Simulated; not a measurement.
# VO2: a relaxation, part 2 of 2

The task: find the equilibrium cell of VO2, and whether it has a gap.

DFT PBEsol, scalar-relativistic, plane waves, PAW.

**4. Variant: preconditioner none, ecutwfc left out**

The COD entry's cell or inner coordinates are ideal or old and differ from later refinements, so a difference from it is no clean test against experiment.

input.yaml reads:

```yaml
crystal:
  lattice:
    - [4.5361020693, 0.0, 0.0]
    - [0.0, 4.5361020693, 0.0]
    - [0.0, 0.0, 2.802345696]
  atoms:
    - { symbol: V, position: [0.0, 0.0, 0.0], spin: 0.9 }
    - { symbol: V, position: [0.5, 0.5, 0.5], spin: 0.9 }
    - { symbol: O, position: [0.2989332883, 0.2989332883, 0.0] }
    - { symbol: O, position: [0.2010667117, 0.7989332883, 0.5] }
    - { symbol: O, position: [0.7010667117, 0.7010667117, 0.0] }
    - { symbol: O, position: [0.7989332883, 0.2010667117, 0.5] }
kpoints:
  mp_grid: { grid: [8, 8, 12] }
hamiltonian:
  xc: pbesol
scf:
  occupations: { method: gaussian, width: 0.1 }
  mixing: { preconditioner: none }
output:
  forces: true
  eigenvalues: true
  stress: true
magnetization:
  spin_polarized: true
```

Started as:

```console
dft run input.yaml --threads 8 --pin off --max-ram 20480MiB --backend cpu --events-out ev --progress --plain --runs-dir out
```

Output:

```text
Warning: RAYON_NUM_THREADS=8 ignored (pool sized by the plan → 8); use --threads N
Engine: dft, x86_64-unknown-linux-gnu
Pseudopotentials: kind: paw
Pseudopotential: V, paw, valence charge 13, recommended cutoff 420 eV (normal), V.paw
Pseudopotential: O, paw, valence charge 6, recommended cutoff 420 eV (normal), O.paw
Functional definition: PBEsol
  exchange = pbesol_x
  correlation = pbesol_c
Crystal: 6 atoms, lattice volume = 57.662 Å³
Basis set: ecut = 420 eV, 1113 PW (Γ), exchange–correlation on 64×64×40 points (8 copies of the dense FFT grid, shifted against one another)
Bands: 32, of which v1, the nominal top of the filled ones, is band 25 counted from 1 (24 counted from 0)
Symmetry: 16 space group operations
Space group: P42/mnm (ITA 136), of the structure as read, at distance tolerance 3.9e-5 Å
Magnetic group: BNS 136.495 (UNI 1155), of the structure as read, at distance tolerance 3.9e-5 Å
k-points: 105 of 768
Non-local potential: V, projectors of the file, l = 0: 3, l = 1: 2, l = 2: 3, l = 3: 1
Non-local potential: O, projectors of the file, l = 0: 2, l = 1: 2, l = 2: 1
PAW form: soft (Blöchl's): semilocal exchange-correlation on the pseudo side does not see the compensation charge
PAW frozen core: V, regenerated for the run's functional, and the local potential with it (the file was generated under x = pbe(κ = 0.804, μ = 0.2195149727645171), c = pbe(β = 0.06672455060314922))
PAW frozen core: O, regenerated for the run's functional, and the local potential with it (the file was generated under x = pbe(κ = 0.804, μ = 0.2195149727645171), c = pbe(β = 0.06672455060314922))
PAW one-centre angular grid: V, 590 points (default); XC on 64 Gauss nodes
PAW one-centre angular grid: O, 110 points (default); XC on 64 Gauss nodes
Initial density: superposition of atomic densities (chi_scale 0.1, normalization cell, long waves kept (reshape's long-wave potential 0.00 eV rms))
Starting moments: Σ|m| = 1.8 μB on 2 of 6 sites
Initial wavefunctions: pseudopotential atomic-orbital guess
Functional: x = pbesol(κ = 0.804, μ = 0.12345679012345678), c = pbesol(β = 0.046)
iter 1 solved again at ethr=2.42e-3 eV; its pass at ethr=3.10e-3 eV (dr2=1.21e0 eV) is discarded
SCF iter   1: F=—  HF=-8018.815688 eV  |F-HF|=—  |Δ(HF+E_count)|=         —  Δρ=3.01e-2 (↑2.61e-2 ↓3.01e-2)  dr2=1.21e0  dr2_m=9.69e-2  M=1.886 μB ∫|m|=2.065 μB  β_m=0.30  ethr=2.42e-3  ⟨swp⟩=1.0  Hψ=31892  notcnv=0
Mixer restart at iter 1: flushing history
SCF iter   2: F=—  HF=-8018.102472 eV  |F-HF|=—  |Δ(HF+E_count)|=   7.13e-1  Δρ=2.21e-2 (↑2.21e-2 ↓1.84e-2)  dr2=4.60e-1  dr2_m=6.43e-2  M=1.920 μB ∫|m|=2.137 μB  β_m=0.45  ethr=2.42e-3  ⟨swp⟩=2.8  Hψ=11318  notcnv=0
SCF iter   3: F=—  HF=-8018.381185 eV  |F-HF|=—  |Δ(HF+E_count)|=   2.79e-1  Δρ=1.22e-2 (↑7.66e-3 ↓1.22e-2)  dr2=1.44e-1  dr2_m=1.33e-2  M=1.947 μB ∫|m|=2.184 μB  β_m=0.44  ethr=9.20e-4  ⟨swp⟩=2.9  Hψ=13598  notcnv=0  defer=70
SCF iter   4: F=—  HF=-8018.306959 eV  |F-HF|=—  |Δ(HF+E_count)|=   7.42e-2  Δρ=4.87e-3 (↑4.87e-3 ↓2.30e-3)  dr2=9.79e-3  dr2_m=4.26e-3  M=1.967 μB ∫|m|=2.258 μB  β_m=0.51  ethr=2.87e-4  ⟨swp⟩=2.7  Hψ=12270  notcnv=0  defer=287
SCF iter   5: F=—  HF=-8018.325396 eV  |F-HF|=—  |Δ(HF+E_count)|=   1.84e-2  Δρ=1.46e-3 (↑1.46e-3 ↓8.34e-4)  dr2=4.44e-4  dr2_m=5.42e-4  M=1.973 μB ∫|m|=2.287 μB  β_m=0.72  ethr=1.96e-5  ⟨swp⟩=2.2  Hψ=10793  notcnv=0  defer=287
SCF iter   6: F=—  HF=-8018.326328 eV  |F-HF|=—  |Δ(HF+E_count)|=   9.31e-4  Δρ=3.23e-4 (↑2.97e-4 ↓3.23e-4)  dr2=1.14e-5  dr2_m=4.48e-5  M=1.976 μB ∫|m|=2.306 μB  β_m=0.79  ethr=8.88e-7  ⟨swp⟩=2.1  Hψ=11172  notcnv=0  defer=287
SCF iter   7: F=—  HF=-8018.326277 eV  |F-HF|=—  |Δ(HF+E_count)|=   5.02e-5  Δρ=7.93e-5 (↑4.76e-5 ↓7.93e-5)  dr2=3.59e-6  dr2_m=1.25e-6  M=1.976 μB ∫|m|=2.312 μB  β_m=0.89  ethr=2.28e-8  ⟨swp⟩=2.0  Hψ=11945  notcnv=0  defer=287
SCF iter   8: F=—  HF=-8018.326283 eV  |F-HF|=—  |Δ(HF+E_count)|=   5.92e-6  Δρ=1.02e-5 (↑7.39e-6 ↓1.02e-5)  dr2=2.50e-8  dr2_m=3.04e-8  M=1.976 μB ∫|m|=2.314 μB  β_m=0.91  ethr=7.18e-9  ⟨swp⟩=2.4  Hψ=11621  notcnv=0  defer=287
SCF iter   9: F=-8018.326283 eV  HF=-8018.326283 eV  |F-HF|=3.11e-9  |Δ(HF+E_count)|=   1.56e-8  Δρ=1.96e-6 (↑1.96e-6 ↓1.69e-6)  dr2=4.09e-9  dr2_m=5.95e-10  M=1.976 μB ∫|m|=2.314 μB  ethr=5.00e-11  ⟨swp⟩=4.8  Hψ=24247  notcnv=0
SCF 1 converged in 9 iterations: F = -8018.326283 eV  dr2 = 4.09e-9
SCF converged after 9 iterations
Magnetization: 1.9762 μB (25.9881 up, 24.0119 down)
Absolute magnetization: 2.3141 μB (∫|ρ↑−ρ↓|, with the PAW one-centre terms)
Spin contamination: 0.0313 ħ² per cell (⟨S²⟩ above its minimum at these occupations)
Per-site moments (μB) at R_I (Å): [(0.7944419517065896, 0.7855920416664884), (0.7944419517065898, 0.7855920416664883), (-0.03593381526780524, 0.7855920416664883), (-0.03593381526780505, 0.7855920416664884), (-0.03593381526780515, 0.7855920416664884), (-0.03593381526780494, 0.7855920416664884)]
Free energy (F): -8018.326283 eV
Harris-Foulkes:  -8018.326283 eV  (|F-HF|=3.11e-9)
Internal energy: -8018.311255 eV  (E = F + TS)
E sigma→0 (E₀):  -8018.318769 eV
Entropy (-TS):   -0.015029 eV (-2.505 meV/atom)
Fermi energy:    11.358229 eV
--- Per-component energies (eV) ---
  E_band       = -430.697868
  E_kinetic    = 1369.790573
  E_local      = -3520.422366  (includes V_loc(G=0)·N_el)
  E_nonlocal   = 96.445260
  E_hartree    = 1426.894738
  E_xc         = -549.906192
  E_vxc        = -703.163559  (∫ρ·V_xc dr)
  E_paw        = -2776.182623  (= ΣΔE_a)
  E_vpaw       = -527.149712  (= ΣTr[D̂ρ^β])
  E_aug_tail   = 0.010326  (compensation charges beyond the density's cutoff)
  E_ewald      = -4065.381482
  E_core_change = 0.440510  (= ΣΔE_core)
  E_smearing   = -0.015029  (= −TS)
  E_closure    = -0.000000  (closes the sum)
  Σ components = -8018.326283   (vs F -8018.326283, Δ=0.00e0)
--- Forces (eV/Å), atoms counted from 1 ---
  atom   1  V      0.00000000    -0.00000000     0.00000000
  atom   2  V      0.00000000     0.00000000     0.00000000
  atom   3  O     -0.00022286    -0.00022286     0.00000000
  atom   4  O      0.00022286    -0.00022286     0.00000000
  atom   5  O      0.00022286     0.00022286     0.00000000
  atom   6  O     -0.00022286     0.00022286     0.00000000
  max |Σ_I F_I| component: 1.73e-18 eV/Å
--- Stress (GPa, compression-positive) ---
       -0.003960       0.000000       0.000000
        0.000000      -0.003960       0.000000
        0.000000       0.000000      -0.018653
  P = ⅓ Tr σ = -0.0089 GPa (-0.089 kbar)
--- Band table (eV; the first three rows and the last of 210) ---
  k-point 0 ↑: bands = ["-54.4552", "-54.4447", "-28.4211", "-28.4211", "-28.3214", "-28.3214", "-28.3159", "-28.2935", "-8.8739", "-7.3471", "-6.8038", "-6.8038", "3.2727", "3.8749", "4.1941", "5.7815", "5.7815", "6.7207", "6.7207", "7.8066", "9.2109", "9.2983", "9.2983", "9.7375", "10.2684", "10.4651", "11.0418", "11.0418", "11.0833", "13.2712", "13.3671", "15.5103"]
  k-point 1 ↑: bands = ["-54.4523", "-54.4421", "-28.4157", "-28.4157", "-28.3431", "-28.3217", "-28.3189", "-28.3189", "-8.7946", "-7.3064", "-6.8287", "-6.8287", "3.3859", "3.9581", "4.2846", "5.5767", "5.5767", "6.9689", "6.9689", "7.4977", "8.7393", "9.0713", "9.0713", "9.7448", "10.5823", "10.5918", "10.9968", "11.2072", "11.2072", "13.3157", "13.3925", "15.3970"]
  k-point 2 ↑: bands = ["-54.4443", "-54.4352", "-28.4167", "-28.4012", "-28.4012", "-28.3981", "-28.3120", "-28.3120", "-8.5695", "-7.2003", "-6.8972", "-6.8972", "3.7034", "4.1867", "4.5529", "5.2822", "5.2822", "6.8027", "7.3817", "7.3817", "7.8775", "8.5416", "8.5416", "9.6940", "10.8211", "10.8419", "11.0559", "11.5565", "11.5565", "13.1630", "13.6811", "15.1770"]
  k-point 104 ↓: bands = ["-53.3592", "-53.3592", "-27.7179", "-27.7179", "-27.3131", "-27.3131", "-27.2315", "-27.2315", "-7.3218", "-7.3218", "-7.0514", "-7.0514", "4.6014", "4.6014", "4.6544", "4.6544", "5.9704", "5.9704", "6.4797", "6.4797", "8.3114", "8.3114", "9.0026", "9.0026", "12.3368", "12.3368", "12.7223", "12.7223", "13.1485", "13.1485", "15.5685", "15.5685"]
```

Wall time 3.3 s (8 threads of AMD EPYC 7R43 (Zen 3), shared host); peak memory 0.64 GiB.

```
    run     ending  energy change  pressure (GPa)  gap (eV)  abs. moment (μB)  force (eV/Å)  cycles   time
 step 3  converged              0             0.0      0.00              2.31          0.00       -   23 s
variant  converged   0.0 meV/atom             0.0      0.00              2.31          0.00       9  3.3 s
```

Same state: the changed mixing leaves the energy within 0.5 meV/atom.

**5. Results**

This closing draws on all 2 parts. Changes of volume or cell count from the first structure of part 1.

| quantity | value |
| --- | --- |
| relaxed cell | a = 4.536 Å, b = 4.536 Å, c = 2.802 Å, α = 90.00°, β = 90.00°, γ = 90.00° |
| space group (0.01 Å) | P4_2/mnm (No. 136) |
| volume | 9.61 Å³/atom |
| formation energy (elements from runs with the same settings, not shown) | -2.43 eV/atom |
| total moment | 1.98 μB/cell |
| energy, smearing taken to zero | -1336.3865 eV/atom |
| gap on the mesh | none (metal) |
| remaining pressure | -0.01 GPa |
| step 4, run with preconditioner none, ecutwfc left out (against step 3) | 0.0 meV/atom |

What this shows: Relaxation lowered the volume by 2.1 %. The shape changed too: the edges of the input's cell moved by +0.1, +0.1, -2.3 %. It is a metal on this mesh. The largest site moment is 0.79 μB.
